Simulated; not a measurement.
# BiO (R3m): notebook

One crystal, BiO, is run at these levels: r2SCAN, PBE; tasks: band structure, single point, equation of state.

Everything below comes from runs of the program. Logs are shortened: lines on timing, memory, paths and dates and some standing lists are left out, and cuts for length are marked.

## 1. The structure

It takes space group R3m (No. 160, trigonal). Conventional cell: a = 4.000 Å, b = 4.000 Å, c = 9.367 Å, α = 90.00°, β = 90.00°, γ = 120.00°. Around Bi (site symmetry 3m) lie 4 O at 2.41 to 2.44 Å. Around O (site symmetry 3m) lie 4 Bi at 2.41 to 2.44 Å.

The cell comes from a database or a generator and needn't be the stable form of this composition.

## 2. Band structure, r2SCAN

File input.yaml:

```yaml
crystal:
  lattice:
    - [1.9998985427, 1.154641962, 3.1223286876]
    - [-1.9998985427, 1.154641962, 3.1223286876]
    - [0.0, -2.309283924, 3.1223286876]
  atoms:
    - { symbol: Bi, position: [0.007272, 0.007272, 0.007272] }
    - { symbol: O, position: [0.267728, 0.267728, 0.267728] }
hamiltonian:
  xc: r2scan
  pseudopotentials: { kind: paw }
kpoints:
  mp_grid: { grid: [8, 8, 8] }
  band_path:
    path:
      - [[0.0, 0.0, 0.0], [0.5, 0.0, 0.0], [0.5, 0.2578354534, -0.2578354534]]
      - [[0.7421645466, 0.5, 0.2578354534], [0.5, 0.5, 0.5], [0.0, 0.0, 0.0], [0.3789177267, 0.0, -0.3789177267]]
      - [[0.6210822733, 0.3789177267, 0.0], [0.5, 0.5, 0.0], [0.6210822733, 0.6210822733, 0.2578354534], [0.5, 0.5, 0.5]]
      - [[0.5, 0.0, 0.0], [0.7421645466, 0.3789177267, 0.3789177267]]
    npoints: 14
scf:
  occupations: { method: fermi_dirac, width: 0.05 }
  n_extra_bands: 6
output:
  forces: true
  stress: true
  eigenvalues: true
  fatbands: false
```

Potentials or basis: built-in PAW.

On the command line:

```console
dft run input.yaml --threads 2 --pin off --max-ram 5632MiB --backend cpu --events-out ev --progress --plain --runs-dir out
```

Output:

```text
Warning: RAYON_NUM_THREADS=2 ignored (pool sized by the plan → 2); use --threads N
scf.n_extra_bands = 6 over 11 filled bands (N_el = 21.0): the run solves 17 bands
Engine: dft, aarch64-unknown-linux-gnu
Pseudopotentials: kind: paw
Pseudopotential: Bi, paw, valence charge 15, recommended cutoff 500 eV (meta_gga), Bi.paw
Pseudopotential: O, paw, valence charge 6, recommended cutoff 500 eV (meta_gga), O.paw
Functional definition: r2SCAN
  parameter k0 = 0.174
  parameter k1 = 0.065
  parameter a1 = 4.9479
  exchange = r2scan_x(k0 = k0, k1 = k1, a1 = a1)
  correlation = r2scan_c
Crystal: 2 atoms, lattice volume = 43.260 Å³
Basis set: ecut = 500 eV, 1097 PW (Γ), exchange–correlation on 120×120×120 points (64 copies of the dense FFT grid, shifted against one another)
Bands: 17, of which v1, the nominal top of the filled ones, is band 11 counted from 1 (10 counted from 0)
Symmetry: 6 space group operations
Space group: R3m (ITA 160), of the structure as read, at distance tolerance 3.5e-5 Å
k-points: 65 of 512 (time reversal used)
Non-local potential: Bi, projectors of the file, l = 0: 2, l = 1: 2, l = 2: 2, l = 3: 2
Non-local potential: O, projectors of the file, l = 0: 2, l = 1: 2, l = 2: 1
PAW form: soft (Blöchl's): semilocal exchange-correlation on the pseudo side does not see the compensation charge
PAW frozen core: Bi, regenerated for the run's functional (the file was generated under x = pbe(κ = 0.804, μ = 0.2195149727645171), c = pbe(β = 0.06672455060314922))
PAW frozen core: O, regenerated for the run's functional (the file was generated under x = pbe(κ = 0.804, μ = 0.2195149727645171), c = pbe(β = 0.06672455060314922))
PAW one-centre angular grid: Bi, 590 points (default); XC on 160 Gauss nodes
PAW one-centre angular grid: O, 302 points (default); XC on 160 Gauss nodes
Initial density: superposition of atomic densities (neutral atoms: chi_scale 0, normalization atom), corrected by the library's trained network
Initial wavefunctions: pseudopotential atomic-orbital guess
Functional: x = r2scan, c = r2scan; τ floored in thin density (d = 2e-4 eV/Å³)
SCF iter   1: F=—  HF=-12977.871934 eV  |F-HF|=—  |Δ(HF+E_count)|=         —  Δρ=4.10e-3  dr2=2.88e-3  dr2_τ=2.47e-2  ethr=1.77e-3  ⟨swp⟩=6.0  Hψ=6207  notcnv=0  defer=1
preconditioner: auto → LDOS  [metal: Δε(μ)=0.106 eV  Ē_g=23.261 eV  σ=0.050 eV  W_gap=0.48  n_scr=14 (ndim 8)  ℏωp=25.9 eV  f_vac=0.028  D(μ)=1.21/eV (n_scr^D=8)  β→1.0]
SCF iter   2: F=—  HF=-12977.904719 eV  |F-HF|=—  |Δ(HF+E_count)|=   3.28e-2  Δρ=3.63e-3  dr2=5.86e-3  dr2_τ=4.53e-4  ethr=1.37e-5  ⟨swp⟩=2.0  Hψ=2639  notcnv=0  defer=92
SCF iter   3: F=—  HF=-12977.903886 eV  |F-HF|=—  |Δ(HF+E_count)|=   8.33e-4  Δρ=1.43e-3  dr2=1.00e-3  dr2_τ=1.06e-5  ethr=1.37e-5  ⟨swp⟩=3.0  Hψ=1716  notcnv=0  defer=92
SCF iter   4: F=—  HF=-12977.903846 eV  |F-HF|=—  |Δ(HF+E_count)|=   3.99e-5  Δρ=3.94e-4  dr2=5.39e-5  dr2_τ=6.01e-6  ethr=4.79e-6  ⟨swp⟩=2.5  Hψ=1345  notcnv=0  defer=92
SCF iter   5: F=—  HF=-12977.903830 eV  |F-HF|=—  |Δ(HF+E_count)|=   1.62e-5  Δρ=6.53e-5  dr2=1.81e-6  dr2_τ=6.59e-8  ethr=2.57e-7  ⟨swp⟩=2.0  Hψ=1664  notcnv=0  defer=92
SCF iter   6: F=—  HF=-12977.903831 eV  |F-HF|=—  |Δ(HF+E_count)|=   1.01e-6  Δρ=3.00e-5  dr2=4.17e-7  dr2_τ=1.78e-8  ethr=8.64e-9  ⟨swp⟩=2.0  Hψ=1717  notcnv=0  defer=92
SCF iter   7: F=-12977.903831 eV  HF=-12977.903831 eV  |F-HF|=1.35e-8  |Δ(HF+E_count)|=   1.02e-7  Δρ=5.92e-6  dr2=1.46e-8  dr2_τ=5.21e-10  ethr=4.76e-10  ⟨swp⟩=10.9  Hψ=5864  notcnv=0
SCF 1 converged in 7 iterations: F = -12977.903831 eV  dr2 = 1.46e-8
NSCF: frozen V_eff on 130 k-points
SCF converged after 7 iterations
Free energy (F): -12977.903831 eV
Harris-Foulkes:  -12977.903831 eV  (|F-HF|=1.35e-8)
Internal energy: -12977.892506 eV  (E = F + TS)
E sigma→0 (E₀):  -12977.898168 eV
Entropy (-TS):   -0.011326 eV (-5.663 meV/atom)
Fermi energy:    9.969884 eV
--- Per-component energies (eV) ---
  E_band       = -133.119439
  E_kinetic    = 473.604620
  E_local      = -1895.248280  (includes V_loc(G=0)·N_el)
  E_nonlocal   = 611.166510
  E_hartree    = 626.251091
  E_xc         = -213.994361
  E_vxc        = -261.793531  (∫ρ·V_xc dr)
  E_paw        = -10847.132649  (= ΣΔE_a)
  E_vpaw       = -331.000969  (= ΣTr[D̂ρ^β])
  E_aug_tail   = 0.000695  (compensation charges beyond the density's cutoff)
  E_vtau       = 17.650073  (kinetic-family band-sum trace: ∫τ·v_τ [+ j·A + Jᵃ·Aᵃ] dr)
  E_ewald      = -1733.383738
  E_core_change = 0.843606  (= ΣΔE_core)
  E_smearing   = -0.011326  (= −TS)
  E_closure    = 0.000000  (closes the sum)
  Σ components = -12977.903831   (vs F -12977.903831, Δ=0.00e0)
--- Forces (eV/Å), atoms counted from 1 ---
  atom   1  Bi     0.00000000     0.00000000    -0.02281069
  atom   2  O      0.00000000    -0.00000000     0.02284955
  max |Σ_I F_I| component: 3.89e-5 eV/Å
--- Stress (GPa, compression-positive) ---
       -2.021684       0.000000      -0.000000
        0.000000      -2.021684       0.000000
       -0.000000      -0.000000      -1.834011
  P = ⅓ Tr σ = -1.9591 GPa (-19.591 kbar)
--- Band table (eV; the first three rows and the last of 65) ---
  k-point 0: bands = ["-14.8697", "-14.8697", "-14.8450", "-14.8320", "-14.8320", "-10.9404", "-0.8109", "5.2826", "5.2826", "5.5406", "12.1683", "12.1683", "12.4570", "15.6231", "20.3910", "20.3910", "20.7708"]
  k-point 1: bands = ["-14.8810", "-14.8654", "-14.8427", "-14.8322", "-14.8299", "-10.8512", "-0.9658", "5.1972", "5.3151", "5.4656", "11.3242", "12.3093", "12.4843", "16.7629", "19.6699", "19.8959", "20.3671"]
  k-point 2: bands = ["-14.9096", "-14.8586", "-14.8434", "-14.8292", "-14.8166", "-10.6242", "-1.3529", "5.0038", "5.2566", "5.3390", "10.4047", "12.5518", "12.6082", "17.3172", "19.3985", "20.0255", "20.4170"]
  k-point 64: bands = ["-14.9494", "-14.8631", "-14.8631", "-14.7981", "-14.7981", "-10.2258", "-1.5227", "4.5719", "4.7504", "4.7504", "10.3287", "12.3643", "12.3643", "16.5587", "20.1471", "20.1471", "20.8620"]
```

bands.tsv:

```text
# k_distance	band_0	band_1	band_2	band_3	band_4	band_5	band_6	band_7	band_8	band_9	band_10	band_11	band_12	band_13	band_14	band_15	band_16
# fermi_ev = 9.969884
# lock_threshold_ev = 1e-6
# [0, 0, 0] at k_distance = 0.000000
[... 146 lines left out ...]
6.752864	-24.938670	-24.814269	-24.794901	-24.785238	-24.784596	-20.058832	-11.844062	-6.484400	-5.659651	-3.134587	-0.170876	1.242638	3.118191	6.472517	10.780611	10.937495	12.775619
6.803948	-24.942351	-24.814900	-24.794360	-24.784399	-24.781798	-20.042448	-11.838950	-6.512815	-5.708515	-3.095772	-0.332867	1.370855	3.127085	6.273962	10.780143	11.176229	12.893122
6.855032	-24.945841	-24.815941	-24.794595	-24.783514	-24.777953	-20.030271	-11.833599	-6.518462	-5.751928	-3.076697	-0.485851	1.513132	3.131726	6.104946	10.709233	11.416929	12.986554
6.906116	-24.948942	-24.817198	-24.795128	-24.782222	-24.774312	-20.023258	-11.827151	-6.501997	-5.788661	-3.074138	-0.626213	1.659887	3.131895	5.968249	10.595536	11.651962	13.038149
```

Wall time 9.7 s (2 threads of Arm Neoverse V2, shared host); peak memory 0.48 GiB.

What came out:

* Free energy: -12977.9038 eV
* Pressure: -2.0 GPa
* Largest force: 0.023 eV/Å
* Band gap on the k mesh: none (metal or under the smearing width)

Forces on the atoms (eV/Å):
```
Bi   0.000  0.000 -0.023
O    0.000  0.000  0.023
```

Stress tensor (GPa, compression positive):
```
-2.02  0.00  0.00
 0.00 -2.02  0.00
 0.00  0.00 -1.83
```

Levels at the corners of the path, in eV from the Fermi level:
| point | band 8 | band 9 | band 10 | band 11 | band 12 | band 13 |
| --- | --- | --- | --- | --- | --- | --- |
| Γ | -4.69 | -4.69 | -4.43 | 2.20 | 2.20 | 2.49 |
| L | -5.21 | -4.95 | -4.84 | 0.16 | 2.59 | 2.95 |
| B1 | -6.36 | -6.22 | -2.60 | 0.03 | 0.65 | 3.05 |
| B | -6.36 | -6.22 | -2.60 | 0.03 | 0.65 | 3.05 |
| Z | -5.40 | -5.22 | -5.22 | 0.36 | 2.39 | 2.39 |
| Γ | -4.69 | -4.69 | -4.43 | 2.20 | 2.20 | 2.49 |
| X | -6.63 | -5.56 | -2.74 | -0.97 | 1.91 | 3.20 |
| Q | -6.63 | -5.56 | -2.74 | -0.97 | 1.91 | 3.20 |
| F | -6.07 | -5.79 | -2.95 | -2.06 | 3.32 | 3.33 |
| P1 | -6.50 | -5.79 | -3.07 | -0.63 | 1.66 | 3.13 |
| Z | -5.40 | -5.22 | -5.22 | 0.36 | 2.39 | 2.39 |
| L | -5.21 | -4.95 | -4.84 | 0.16 | 2.59 | 2.95 |
| P | -6.50 | -5.79 | -3.07 | -0.63 | 1.66 | 3.13 |

Caveat: spin-orbit coupling is left out, which moves the levels of the heavy elements; an odd number of electrons without spin polarisation forces a metal; a magnetic or distorted state may lie lower; the PAW data sets come from PBE, with cores solved anew for the run's functional, which leaves a small shift of forces and pressure.

## 3. Single point, r2SCAN, 20.33 Å³/atom (volume scaled by 0.94)

File input.yaml:

```yaml
crystal:
  lattice:
    - [1.9590728313, 1.1310712265, 3.0585898092]
    - [-1.9590728313, 1.1310712265, 3.0585898092]
    - [0.0, -2.262142453, 3.0585898092]
  atoms:
    - { symbol: Bi, position: [0.007272, 0.007272, 0.007272] }
    - { symbol: O, position: [0.267728, 0.267728, 0.267728] }
hamiltonian:
  xc: r2scan
  pseudopotentials: { kind: paw }
kpoints:
  mp_grid: { grid: [8, 8, 8] }
scf:
  occupations: { method: fermi_dirac, width: 0.05 }
output:
  forces: true
  stress: true
  eigenvalues: true
  write_density: true
  write_potential: true
  elf: true
  volumetric_format: npy
```

Potentials or basis: built-in PAW.

On the command line:

```console
dft run input.yaml --threads 2 --pin off --max-ram 5632MiB --backend cpu --events-out ev --progress --plain --runs-dir out
```

It took 6.5 s on 2 threads of Arm Neoverse V2, shared host; peak memory 0.47 GiB.

The run converged. Its results:

| Quantity | Value |
| --- | --- |
| Free energy | -12977.8931 eV |
| Pressure | 3.6 GPa |
| Largest force | 0.052 eV/Å |
| Band gap on the k mesh | none (metal or under the smearing width) |

Caveat: spin-orbit coupling is left out, which moves the levels of the heavy elements; an odd number of electrons without spin polarisation forces a metal; a magnetic or distorted state may lie lower; the PAW data sets come from PBE, with cores solved anew for the run's functional, which leaves a small shift of forces and pressure.

(Continued in part 2 of 2.)
